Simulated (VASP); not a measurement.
Runs of VASP 6.6.1 on SmZn. Symmetry: Pm-3m, No. 221, cubic system. The conventional cell has a = 3.622 Å, b = 3.622 Å, c = 3.622 Å, α = 90.00°, β = 90.00°, γ = 90.00°. Around Sm (site symmetry m-3m) lie 8 Zn at 3.14 Å. Zn (site symmetry m-3m) has 8 Sm at 3.14 Å as nearest neighbours. 

```csv
task,level,potentials or basis,spin,U,fixed moment (μB),cell,cutoff (eV),smearing,atoms held fixed (from 0),LDAUTYPE,hund's J,gap on the mesh (eV),pressure (GPa),moment (μB)
relaxation of the atoms,optPBE-vdW,"VASP PAW PBE potentials, release 64 (Sm_3, Zn), 4f in core","collinear, random start",-,-,"atoms relaxed from: atoms moved at random, drawn with an rms of 0.15 Å",520,gaussian 0.05 eV,[0],-,-,none,1.1,0.00
relaxation of cell and atoms,RPBE+U,"VASP PAW PBE potentials, release 64 (Sm_3, Zn), 4f in core","collinear, random start","Sm f U = 8 eV, J = 1.0 eV",3,"relaxed from: atoms moved at random, drawn with an rms of 0.02 Å",600,methfessel-paxton 0.2 eV,-,2,1,-,0.0,3.00
density of states,PBEsol+U,"VASP PAW PBE potentials, release 64 (Sm_3, Zn), 4f in core","collinear, ferromagnetic start",Sm f U = 5 eV,-,volume scaled by 1.08,520,methfessel-paxton 0.2 eV,-,-,-,none,-5.8,0.00
atomic charges,RPBE+D3+U,"VASP PAW PBE potentials, release 64 (Sm, Zn)","collinear, zero start",Sm f U = 6 eV,0,as given,520,gaussian 0.1 eV,-,-,-,-,(a),0.00
```

Alike in all rows: k mesh 7 × 7 × 7.

**Question.** Estimate the missing entries.

**Answer.** (a) 2.8.

Caveats: the magnetic or orbital state may not be the lowest; the PAW data sets were made with another functional, which shifts forces and pressure a little; spin-orbit coupling is left out, which moves the levels of the heavy elements; the 4f electrons are frozen in the core as for a trivalent ion, so they carry no moment and show no levels (some runs); U is put on an f shell that these potentials keep in the core, so it has next to no effect (some runs); the total moment is fixed, so each spin has its own Fermi level (some runs); the moment is held away from its start (some runs).

A k mesh can miss the band edges, and the runs leave out spin-orbit coupling on Sm.

A gap of «none» marks a metal or a gap under the smearing width.

The runs don't all hold the same shells in valence.

Runs at the PBE level aren't shown here.

Time and hardware: 4 timed runs behind this (inputs of 2 atoms) took 32 s to 15 min of wall time each, on one MPI rank of Intel Xeon Platinum 8488C (Sapphire Rapids). For example: optPBE-vdW relaxation, 8.9 min; RPBE+U cell relaxation, 15 min. Launch command of the longest: `mpirun -np 1 vasp_std > vasp.out`. This isn't a like-for-like benchmark. The hosts were shared with other jobs.
